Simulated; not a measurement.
# AlGaAs2: compression at zero temperature

One table from this session's results is given with a row withheld; the runs are named, their logs left out.

Computed with an electronic-structure code (DFT PBEsol, scalar-relativistic, plane waves, PAW, unless a step's input says otherwise).

2 further runs of the same task are left out: 2 set aside as unsound or not needed.

### The starting structure

It takes space group R3m (No. 160, trigonal). Conventional cell: a = 4.009 Å, b = 4.009 Å, c = 19.633 Å, α = 90.00°, β = 90.00°, γ = 120.00°. Al (site symmetry 3m) has 4 As at 2.45 to 2.46 Å in its first shell of neighbours. Around Ga (site symmetry 3m) lie 4 As at 2.45 to 2.46 Å. As (site symmetry 3m) is surrounded by 3 Ga at 2.46 Å and 1 Al at 2.46 Å. Around As (site symmetry 3m) lie 3 Al at 2.45 Å and 1 Ga at 2.45 Å.

As a file:

```xyz
4
Lattice="2.0043 1.1572 6.5443 -2.0043 1.1572 6.5443 0.0000 -2.3143 6.5443" Properties=species:S:1:pos:R:3 pbc="T T T"
Al    0.0000    0.0000   19.6284
Ga    0.0000    0.0000    9.8191
As    0.0000    0.0000    2.4541
As    0.0000    0.0000   12.2724
```

It goes back to an entry of the Materials Project, which need not be the stable form.

It is the result of an earlier relaxation at this level (volume 22.77 Å³/atom; gap on the mesh: 0.82 eV).

The first run:

The input, input.yaml:

```yaml
crystal:
  lattice:
    - [2.0231691879, 1.1680772752, 6.606019977]
    - [-2.0231691879, 1.1680772752, 6.606019977]
    - [0.0, -2.3361545505, 6.606019977]
  atoms:
    - { symbol: Al, position: [0.9997717125, 0.9997717125, 0.9997717125] }
    - { symbol: Ga, position: [0.5001340216, 0.5001340216, 0.5001340216] }
    - { symbol: As, position: [0.1250009007, 0.1250009007, 0.1250009007] }
    - { symbol: As, position: [0.6250943652, 0.6250943652, 0.6250943652] }
basis:
  ecutwfc: 420
kpoints:
  mp_grid: { grid: [12, 12, 12] }
hamiltonian:
  xc: pbesol
scf:
  occupations: { method: gaussian, width: 0.02 }
output:
  forces: true
  stress: true
  eigenvalues: true
relax:
  adjacent_minimum: "off"
  f_tol: 0.008
  max_steps: 50
  cell: { stress_tol: 0.08, p_target: -3.0 }
```

Started as:

```console
> dft run input.yaml --threads 1 --pin off --max-ram 2560MiB --backend cpu --events-out ev --progress --plain --runs-dir out
```

Steps of the session up to this table: Target pressure -3 GPa; Seeking the band edges at -3 GPa; 3 GPa; Band edges over the zone at 3 GPa; Target pressure 8 GPa; Seeking the band edges at 8 GPa; 15 GPa; The gap over the whole zone at 15 GPa; 30 GPa; Band edges over the zone at 30 GPa; Relaxing at 60 GPa; Seeking the band edges at 60 GPa.

One of the session's tables, all rows but one given; the rest of the session is left out.

It belongs to the step «Volume, cell and gap against pressure». Lengths are those of the vectors of the cell that was run:

```
P (GPa)  V (Å³/atom)  a (Å)  b (Å)  c (Å)  ΔH (eV/atom)
     -3        23.86  7.051  7.051  7.051        -0.436
      0        22.77  6.941  6.941  6.941         0.000
      3        21.91  6.853  6.853  6.853         0.418
      8        20.75  6.730  6.730  6.730         1.082
     15        19.55  6.598  6.598  6.598         1.962
     30            ?      ?      ?      ?             ?
     60        15.61  6.104  6.104  6.104         6.809
```

Estimate the missing values for P (GPa) = 30.

Worked estimate for «V (Å³/atom)». A straight line through the neighbours (15, 19.55) and (60, 15.61) gives 19.55 + (15.61 − 19.55) × (30 − 15) / (60 − 15) = 18.24; a parabola fitted to 3 rows on both sides gives 17.51.

As computed: V (Å³/atom): 17.77; a (Å): 6.390; b (Å): 6.390; c (Å): 6.390; ΔH (eV/atom): 3.703. In «V (Å³/atom)» the line misses by +0.47 and the parabola by -0.26.

ΔH is E + PV over the energy at zero pressure; a, b and c are the vectors of the computed cell.

Run times: 12 of the runs behind this (inputs of 4 atoms) took 78 s to 7.1 min of wall time each (median 2.8 min), on one thread of Intel Xeon at 2.5 GHz (Skylake/Cascade Lake). The hosts were shared, so the times are rough. The program was a development build.
